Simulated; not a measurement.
# ZrH: properties at the relaxed cell

The task here is to estimate one member of a computed series from the others.

Computed with an electronic-structure code (DFT r2SCAN, scalar-relativistic, plane waves, PAW, unless a step's input says otherwise).

## The system as given

The structure is tetragonal, space group P4_2/mmc (No. 131). The conventional cell has a = 3.243 Å, b = 3.243 Å, c = 4.982 Å, α = 90.00°, β = 90.00°, γ = 90.00°. Zr (site symmetry mmm) is surrounded by 4 H at 2.04 Å. Around H (site symmetry -4m2) lie 4 Zr at 2.04 Å.

Coordinates:

```xyz
4
Lattice="3.2430 0.0000 0.0000 0.0000 3.2430 0.0000 0.0000 0.0000 4.9825" Properties=species:S:1:pos:R:3 pbc="T T T"
Zr    0.0000    1.6215    0.0000
Zr    1.6215    0.0000    2.4912
H     0.0000    0.0000    3.7369
H     0.0000    0.0000    1.2456
```

This cell was relaxed beforehand with the same method: volume 13.10 Å³/atom, gap on the mesh none (metal).

The first run:

input.yaml reads:

```yaml
crystal:
  lattice:
    - [3.2429781961, 0.0, 0.0]
    - [0.0, 3.2429781961, 0.0]
    - [0.0, 0.0, 4.98249416]
  atoms:
    - { symbol: Zr, position: [0.0, 0.5, 0.0] }
    - { symbol: Zr, position: [0.5, 0.0, 0.5] }
    - { symbol: H, position: [0.0, 0.0, 0.75] }
    - { symbol: H, position: [0.0, 0.0, 0.25] }
basis:
  ecutwfc: 500
kpoints:
  mp_grid: { grid: [14, 14, 8] }
  band_path:
    path:
      - [[0.0, 0.0, 0.0], [0.0, 0.5, 0.0], [0.5, 0.5, 0.0], [0.0, 0.0, 0.0], [0.0, 0.0, 0.5], [0.0, 0.5, 0.5], [0.5, 0.5, 0.5], [0.0, 0.0, 0.5]]
      - [[0.0, 0.5, 0.0], [0.0, 0.5, 0.5]]
      - [[0.5, 0.5, 0.0], [0.5, 0.5, 0.5]]
    npoints: 14
hamiltonian:
  xc: r2scan
scf:
  occupations: { method: gaussian, width: 0.1 }
  n_extra_bands: 10
output:
  forces: true
  stress: true
  eigenvalues: true
  populations: true
  dos: { projected: true, de: 0.02, nscf_kmesh: { grid: [21, 21, 12] } }
  bader: true
  write_density: true
  write_potential: true
  elf: true
  volumetric_format: npy
```

Command:

```sh
dft run input.yaml --threads 1 --pin off --max-ram 2560MiB --backend cpu --events-out ev --progress --plain --runs-dir out
```

Among the steps run: Electronic structure at the relaxed geometry; The cell as listed, for comparison; Point at V/V0 = 0.97; Point at V/V0 = 1.03; Point at V/V0 = 0.94; The cell scaled to 1.06 of its volume; Volume × 0.91; The cell scaled to 1.10 of its volume; The cell scaled to 0.88 of its volume.

One table of the session follows, with a row left open; its other results are not shown here.

It belongs to the step «Equation of state». 

```
volume (Å³/atom)  energy above the lowest point (meV/atom)  pressure (GPa)
          11.528                                      84.2           19.01
          11.921                                      44.9           13.20
          12.314                                      18.9            8.16
          12.707                                         ?               ?
          13.100                                       0.0            0.00
          13.493                                       4.2           -3.30
          13.886                                      16.0           -6.18
          14.410                                      41.8           -9.46
```

Estimate the missing values for volume (Å³/atom) = 12.707.

Worked estimate for «energy above the lowest point (meV/atom)». A straight line through the neighbours (12.314, 18.9) and (13.100, 0.0) gives 18.9 + (0.0 − 18.9) × (12.707 − 12.314) / (13.100 − 12.314) = 9.4; a parabola fitted to 4 rows on both sides gives 4.4.

**Answer.** energy above the lowest point (meV/atom): 4.5; pressure (GPa): 3.79. In «energy above the lowest point (meV/atom)» the line misses by +4.9 and the parabola by -0.1.

Wall times with 4 atoms in the input, where recorded: r2SCAN single point (2 runs), 22 to 93 s each; r2SCAN fixed-volume relaxation (7 runs), 66 to 94 s each; r2SCAN cell relaxation, 1.7 min. They ran on one thread of Arm Neoverse V1. This isn't a like-for-like benchmark. The hosts were shared with other jobs. The program was a development build.
